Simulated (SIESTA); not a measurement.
## BaHCl under changes of volume

One of the cells (23.323 Å³/atom); the others are scaled copies at fixed shape and fractional positions:

```xyz
6
Lattice="4.4080 0.0000 0.0000 0.0000 4.4080 0.0000 0.0000 0.0000 7.2020" Properties=species:S:1:pos:R:3 pbc="T T T"
Ba    2.2040    0.0000    5.6536
Ba    0.0000    2.2040    1.5484
Cl    2.2040    0.0000    2.5207
Cl    0.0000    2.2040    4.6813
H     2.2040    2.2040    0.0000
H     0.0000    0.0000    0.0000
```

```yaml
Program: SIESTA 5.4.2
Functional: LDA
Potentials_or_basis: PseudoDojo 0.4 standard (LDA files)
Basis: DZP (energy shift 0.003 Ry; two zetas on semicore shells; d shell added on Ba)
Grid_cutoff: 800 Ry
Energy_shift: 0.003 Ry
k_mesh: 4 × 4 × 3
Occupations: fermi-dirac, width 0.05 eV
Spin: no spin polarisation
```

```tsv
volume (Å³/atom)	energy over the lowest point (meV/atom)	pressure (GPa)	gap on the mesh (eV)	largest force (eV/Å)
21.924	0.00	-0.3	3.19	0.266
22.390	2.25	-1.2	3.25	0.242
22.857	6.80	-1.9	3.30	0.218
23.323	13.38	-2.6	3.35	0.200
23.789	?	?	?	?
24.256	31.81	-3.7	3.39	0.172
24.722	43.27	-4.2	3.40	0.160
```

Q: What does the run at 23.789 Å³/atom give?

A: Energy over the lowest point 21.79 meV/atom; pressure -3.2 GPa; gap on the mesh 3.38 eV; largest force 0.183 eV/Å.

Worked out: A Birch-Murnaghan fit of order 3 (a polynomial in V^(-2/3)) to the other rows has its minimum at 21.74 Å³/atom, just outside them, with B0 = V·E''(V) = 43 GPa and B' = 4.4 at fixed shape and positions, which overstates the stiffness. It gives 21.77 meV/atom at 23.789 Å³/atom, against the run's 21.79, and -dE/dV = -3.2 GPa, against -3.2. A parabola through the other rows of the gap, of slope 1.2 eV per unit of ln V there, gives 3.37 eV, against the run's 3.38.

Energies are extrapolated to zero smearing.

Caveats: this set's barium file shifts pressures by up to 1 GPa against other sets; spin-orbit coupling is left out, which moves the levels of the heavy elements; an odd mesh through Γ misses points on the zone boundary, where band edges often lie; the basis of atomic orbitals isn't converged, which shifts pressures, moduli and gaps.

Cost: 7 timed runs behind this (LDA single point; inputs of 6 atoms) took 65 to 77 s of wall time each (median 68 s), on one thread of Arm Neoverse V2. Launch command of the longest: `siesta < BaHCl.fdf > BaHCl.out 2>&1`. The hosts were shared, so the times are rough.
